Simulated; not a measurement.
ScF3 under changes of volume

One of the cells (16.150 Å³/atom); the others are scaled copies at fixed shape and fractional positions:

```
Sc F
1.0
     4.01245    0.00000    0.00000
     0.00000    4.01245    0.00000
     0.00000    0.00000    4.01245
Sc F
1 3
Cartesian
  0.0000 0.0000 0.0000
  0.0000 0.0000 2.0062
  0.0000 2.0062 0.0000
  2.0062 0.0000 0.0000
```

```yaml
Program: an electronic-structure code
Functional: r2SCAN
Dispersion: D4
Potentials_or_basis: built-in PAW
Cutoff: "500 eV (not typed: the program's choice for these potentials)"
k_mesh: 7 × 7 × 7
Occupations: fermi-dirac, width 0.05 eV
Spin: no spin polarisation
```

```csv
volume (Å³/atom),energy over the lowest point (meV/atom),pressure (GPa),gap on the mesh (eV)
15.181,?,?,?
15.504,12.70,5.5,7.32
15.827,4.03,3.1,7.20
16.150,0.00,0.9,7.09
16.473,0.16,-1.0,6.98
16.796,4.08,-2.8,6.86
17.119,11.35,-4.4,6.76
```

Question: What does the run at 15.181 Å³/atom give?

Answer: Energy over the lowest point 26.56 meV/atom; pressure 8.2 GPa; gap on the mesh 7.43 eV.

Worked out: A Birch-Murnaghan fit of order 3 (a polynomial in V^(-2/3)) to the other rows has its minimum at 16.30 Å³/atom with B0 = V·E''(V) = 99 GPa and B' = 4.4. It gives 26.57 meV/atom at 15.181 Å³/atom, against the run's 26.56, and -dE/dV = 8.3 GPa, against 8.2. A straight line through the other rows of the gap, of slope -5.67 eV per unit of ln V, extrapolates to 7.44 eV, against the run's 7.43.

Energies are extrapolated to zero smearing.

Caveats: odd divisions of the mesh miss points on the zone boundary, where band edges often lie, so the gap on the mesh can be too wide; the PAW data sets come from PBE, with cores solved anew for the run's functional, which leaves a small shift of forces and pressure.

A mesh can miss the band edges.

Run times: 7 timed runs behind this (r2SCAN+D4 single point; inputs of 4 atoms) needed 2.2 to 2.5 s of wall time each (median 2.3 s), on 2 threads of Arm Neoverse V1. Launch command: `dft run input.yaml --threads 2 --pin off --max-ram 5120MiB --backend cpu --events-out ev --progress --plain --runs-dir out`. The hosts were shared with other jobs. The program was a development build.
